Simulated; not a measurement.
# CaWO4: which input changes reach the field gradients?

Cell: an entry of the Crystallography Open Database (COD) (listed for 2.0 GPa), atoms as given.

Space group I4_1/a:1 (No. 88); a = 5.1936, c = 11.2550 Å.

```
site  Wyckoff  site symmetry       x       y       z
  Ca       4a           -4..  0.0000  0.5000  0.2500
   W       4b           -4..  0.5000  0.0000  0.2500
   O      16f              1  0.6523  0.7545  0.3429
```

One atom of each set is listed; the run and its k-mesh use a cell of 12 atoms with edges of 6.72, 6.72, 6.72 Å.

Reference run. All values are calculated (DFT, PBE, plane waves and PAW, scalar-relativistic, 420 eV cutoff, Γ-centred 6×6×6 k-points, Fermi–Dirac smearing 0.02 eV), not measured.

It gives V_zz (10²¹ V/m²) W 3.51 (η 0.00), O 2.68 (η 0.41), Ca -2.32 (η 0.00). Each of these runs changes the input as listed (caps on SCF iterations aside):

A. total_charge: not typed → 6
B. scf.occupations.method: fermi_dirac → gaussian; scf.occupations.width: 0.02 → 0.15

Question: How does each run end, and how far do the gradients move?

Answer: 

```json
{"run": "A", "W V_zz (η)": "1.35 (0.00)", "O V_zz (η)": "8.92 (0.84)", "Ca V_zz (η)": "-1.65 (0.00)", "largest change of a gradient tensor, all atoms": "10.68", "note": "converged; cell charge +6 on a uniform background; no gap left; on O the largest value lies along another axis"}
{"run": "B", "W V_zz (η)": "3.51 (0.00)", "O V_zz (η)": "2.68 (0.41)", "Ca V_zz (η)": "-2.32 (0.00)", "largest change of a gradient tensor, all atoms": "0.00", "note": "converged"}
```

Run A moves them most, on O (V_zz from 2.68 to 8.92). Run A holds a charge that the system can't hold, so its numbers aren't properties of the crystal.

On the reference run: The largest force is 1.5 eV/Å, so the atoms aren't at the calculated equilibrium and relaxing them would move these values. Without spin–orbit coupling the gradients at and beside W can be off by some per cent, at some sites by more.

Timing: 3 timed runs behind this (inputs of 12 atoms) took 21 to 26 s of wall time each, on one thread of Arm Neoverse V2. Launch command: `dft run input.yaml --threads 1 --pin off --max-ram 2560MiB --backend cpu --events-out ev --progress --plain --runs-dir out`. The hosts were shared, so the times are rough. The program was a development build.
